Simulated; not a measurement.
# NiCl2 (R-3m): magnetic orders compared

One table from this session's results is given with a row withheld; the runs are named, their logs left out.

The COD entry's cell or inner coordinates are ideal or old and differ from later refinements, so a difference from it is no clean test against experiment.

Computed with an electronic-structure code (DFT PBE, scalar-relativistic, plane waves, PAW, unless a step's input says otherwise).

The runs add the D3(BJ) dispersion term to the functional named.

### The structure to begin with

Symmetry: R-3m, No. 166, trigonal system. The conventional cell has a = 3.453 Å, b = 3.453 Å, c = 17.180 Å, α = 90.00°, β = 90.00°, γ = 120.00°. Ni (site symmetry -3m) is surrounded by 6 Cl at 2.39 Å. Cl (site symmetry 3m) has 3 Ni at 2.39 Å as nearest neighbours.

Coordinates:

```xyz
3
Lattice="1.7264 0.9967 5.7267 -1.7264 0.9967 5.7267 0.0000 -1.9935 5.7267" Properties=species:S:1:pos:R:3 pbc="T T T"
Ni    0.0000    0.0000    0.0000
Cl    0.0000    0.0000    4.4170
Cl    0.0000    0.0000   12.7632
```

An earlier run at PBE left this cell at 19.709 Å³/atom and 0.01 GPa (12×12×12 mesh).

Set-up of the first run:

input.yaml reads:

```yaml
crystal:
  lattice:
    - [1.7263962785, -0.9967353561, 11.4534446557]
    - [0.0, 1.9934707123, 11.4534446557]
    - [-1.7263962785, -0.9967353561, 11.4534446557]
  atoms:
    - { symbol: Ni, position: [0.0, 0.0, 0.0], spin: 2.0 }
    - { symbol: Cl, position: [0.1285484695, 0.1285484695, 0.1285484695] }
    - { symbol: Cl, position: [0.3714515305, 0.3714515305, 0.3714515305] }
    - { symbol: Ni, position: [0.5, 0.5, 0.5], spin: -2.0 }
    - { symbol: Cl, position: [0.6285484695, 0.6285484695, 0.6285484695] }
    - { symbol: Cl, position: [0.8714515305, 0.8714515305, 0.8714515305] }
basis:
  ecutwfc: 420
  ecutrho_ratio: 4
kpoints:
  mp_grid: { grid: [8, 8, 8] }
hamiltonian:
  xc: pbe
  dispersion: d3bj
scf:
  occupations: { method: gaussian, width: 0.05 }
  lower_state_search: "off"
output:
  forces: true
  stress: true
  eigenvalues: true
  populations: true
magnetization:
  spin_polarized: true
```

The run is started by

```console
dft run input.yaml --threads 2 --pin off --max-ram 5120MiB --backend cpu --events-out ev --progress --plain --runs-dir out
```

Steps of the session up to this table: Antiferromagnetic, propagation vector (0, 0, 3/2); Antiferromagnetic, propagation vector (0, -1/2, 1/2); Antiferromagnetic, propagation vector (-1/2, 0, 1); No spin polarisation.

One of the session's tables, all rows but one given; the rest of the session is left out.

| order | above the lowest (meV/atom) | largest moment (μB) | pressure (GPa) | gap on the mesh (eV) |
| --- | --- | --- | --- | --- |
| ferromagnetic | 1.6 | 1.47 | 0.0 | 1.04 |
| antiferromagnetic, propagation vector (0, 0, 3/2) | 0.0 | 1.47 | -0.1 | 1.20 |
| antiferromagnetic, propagation vector (0, -1/2, 1/2) | 10.0 | 1.46 | 0.1 | 1.03 |
| antiferromagnetic, propagation vector (-1/2, 0, 1) | ? | ? | ? | ? |
| no spin polarisation | 246.4 | 0.00 | -2.2 | 0.00 |

Q: Estimate the row for antiferromagnetic, propagation vector (-1/2, 0, 1) from the others.

The run gave: above the lowest (meV/atom): 11.5; largest moment (μB): 1.47; pressure (GPa): 0.2; gap on the mesh (eV): 0.95. In the column «above the lowest (meV/atom)» it lies between antiferromagnetic, propagation vector (0, -1/2, 1/2) (10.0) and no spin polarisation (246.4).

The first row is the run of the earlier session that started with parallel moments (-2667.1073 eV/atom).

The work goes on in this order: antiferromagnetic, propagation vector (0, 0, 3/2), the lowest.

To keep in mind: Only these orders were tried, at zero temperature; the one found in experiment may not be among them. Warnings in the runs' records: relaxed geometry near dispersion switch, dispersion switch in reach.

Wall times with 3 to 6 atoms in the input, where recorded: PBE+D3(BJ) single point (4 runs), 1.8 to 8.6 s each; PBE+D3(BJ) cell relaxation (2 runs), 18 to 33 s each. They ran on 2 threads of AMD EPYC 9R45 (Zen 5). The times give a sense of scale, and aren't a controlled comparison. The hosts were shared, so the times are rough. The program was a development build.
